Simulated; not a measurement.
Turn this script for the Python package of the program (0.2.0) into the input file that the command-line program reads.

Script `ca3pbo_scf.py`:
```python
from collections import Counter

import dft as az
import numpy as np
from pymatgen.core import Structure

structure = (
    az.Lattice.of((4.81904, 0.03112, 0.00641), (0.03112, 4.84078, -0.12577), (0.00641, -0.12577, 4.75437))
    .atom("Ca", (0.00328, 0.49946, 0.49479))
    .atom("Ca", (0.50577, 0.00064, 0.49152))
    .atom("Ca", (0.49759, 0.49603, 0.99453))
    .atom("Pb", (0.00015, 0.00209, 0.99937))
    .atom("O", (0.49561, 0.50758, 0.49689))
)

model = (
    structure.calculation()
    .functional(az.Functional.PBE)
    .basis(21 * az.Ha)
    .kpoints(length=14)
    .occupations("fermi_dirac", width=0.1)
    .scf(tolerance=1e-08)
    .forces()
    .band_table()
)
planned = model.session().plan(threads=1)
facts = planned.describe()
print("plan:", facts["n_bands"], "bands,", len(facts["kpoints_frac"]), "k-points, plane waves", facts["n_pw_range"], "grid", facts["fft_dense"])
done = planned.execute()
data = done.report

print("%-22s %14.5f eV" % ("F = E - TS", data["free_energy_ev"]))
print("%-22s %14.5f eV" % ("E", data["internal_energy_ev"]))
print("%-22s %14.5f eV" % ("Harris-Foulkes", data["harris_foulkes_ev"]))
print("%-22s %14.5f eV" % ("Fermi level", data["fermi_energy_ev"]))

print("forces (eV/A)")
for site, force in zip(done.lattice.sites, data["forces_ev_ang"]):
    print(f"  {site.symbol:2s} {force[0]:9.4f} {force[1]:9.4f} {force[2]:9.4f}")

final = Structure(done.lattice.cell_ang, [s.symbol for s in done.lattice.sites], [s.position_frac for s in done.lattice.sites])
for index, site in enumerate(final):
    near = final.get_neighbors(site, 4.5)
    edge = 1.15 * min(n.nn_distance for n in near)
    shell = Counter((round(n.nn_distance, 2), n.specie.symbol) for n in near if n.nn_distance < edge)
    print(f"{index:2d} {site.specie.symbol:2s}", ", ".join(f"{count} {symbol} at {d:.2f}" for (d, symbol), count in sorted(shell.items())))

used = data["setup"]
print("cutoffs (eV):", used["ecut_ev"], used["ecutrho_ev"], " FFT grid:", used["fft_dense"])
print("cell volume {:.3f} A^3, {} symmetry operations".format(used["cell_volume_ang3"], used["n_sym_ops"]))

eps, occ = np.array(data["eigenvalues_ev"]), np.array(data["occupations"])
wk = np.tile(data["kweights"], len(eps) // len(data["kweights"]))
print(f"sum of w f eps = {wk @ (eps * occ).sum(axis=1):.4f} eV, reported band energy {data['components']['e_band']:.4f} eV")

print(len(data["kpoints_frac"]), "irreducible k-points (fractions, weight)")
for k, weight in list(zip(data["kpoints_frac"], data["kweights"]))[:20]:
    print("  {:8.4f} {:8.4f} {:8.4f}".format(*k), f"{weight:10.6f}")
```

Running `python ca3pbo_scf.py` prints:
```text
plan: 30 bands, 14 k-points, plane waves [3425, 3453] grid [40, 40, 40]
F = E - TS               -17929.49152 eV
E                        -17929.46836 eV
Harris-Foulkes           -17929.49152 eV
Fermi level                  10.16628 eV
forces (eV/A)
  Ca   -0.0904    0.0876    0.0353
  Ca   -0.0821   -0.0305    0.0674
  Ca    0.0436    0.1162    0.0011
  Pb    0.0003   -0.0130   -0.0533
  O     0.1286   -0.1602   -0.0505
 0 Ca 1 O at 2.37, 1 O at 2.45
 1 Ca 1 O at 2.39, 1 O at 2.45
 2 Ca 1 O at 2.37, 1 O at 2.39
 3 Pb 1 Ca at 3.28, 1 Ca at 3.33, 1 Ca at 3.34, 2 Ca at 3.38, 1 Ca at 3.40, 2 Ca at 3.41, 1 Ca at 3.43, 1 Ca at 3.47, 1 Ca at 3.48, 1 Ca at 3.49
 4 O  2 Ca at 2.37, 2 Ca at 2.39, 2 Ca at 2.45
cutoffs (eV): 571.4391111657479 2285.7564446629917  FFT grid: [40, 40, 40]
cell volume 110.828 A^3, 1 symmetry operations
sum of w f eps = -403.4115 eV, reported band energy -403.4115 eV
14 irreducible k-points (fractions, weight)
    0.0000   0.0000   0.0000   0.037037
    0.0000   0.0000   0.3333   0.074074
    0.0000   0.3333   0.0000   0.074074
    0.0000   0.3333   0.3333   0.074074
    0.0000   0.3333  -0.3333   0.074074
    0.3333   0.0000   0.0000   0.074074
    0.3333   0.0000   0.3333   0.074074
    0.3333   0.0000  -0.3333   0.074074
    0.3333   0.3333   0.0000   0.074074
    0.3333   0.3333   0.3333   0.074074
    0.3333   0.3333  -0.3333   0.074074
    0.3333  -0.3333   0.0000   0.074074
    0.3333  -0.3333   0.3333   0.074074
    0.3333  -0.3333  -0.3333   0.074074
```

`input.yaml`:
```yaml
crystal:
  lattice:
    - [4.81904, 0.03112, 0.00641]
    - [0.03112, 4.84078, -0.12577]
    - [0.00641, -0.12577, 4.75437]
  atoms:
    - { symbol: Ca, position: [0.00328, 0.49946, 0.49479] }
    - { symbol: Ca, position: [0.50577, 0.00064, 0.49152] }
    - { symbol: Ca, position: [0.49759, 0.49603, 0.99453] }
    - { symbol: Pb, position: [0.00015, 0.00209, 0.99937] }
    - { symbol: O, position: [0.49561, 0.50758, 0.49689] }
basis:
  ecutwfc: 571.4391111657479
kpoints:
  mp_grid:
    grid: [3, 3, 3]
hamiltonian:
  xc: pbe
scf:
  convergence:
    dr2_threshold: 1.0e-08
  occupations:
    method: fermi_dirac
    width: 0.1
output:
  forces: true
  eigenvalues: true
```

Caveats:
- Total energies depend on the potentials; only differences at equal settings carry meaning. A total without «per atom» is that of the cell as typed.
- The computed bands are complete only to about 3.8 eV above the Fermi level.
- The zero of the levels is a convention of the potentials, so an absolute Fermi energy is no work function.
- The cell is a database structure, distorted on purpose.
- Levels are Kohn-Sham eigenvalues on this mesh, without spin-orbit coupling.
- Wall time of the script: 5.4 s on 1 thread of Intel(R) Xeon(R) 6975P-C (Granite Rapids), on a shared host, peak memory 0.49 GiB.

(Lines on the test bed's own set-up are left out of the output.)
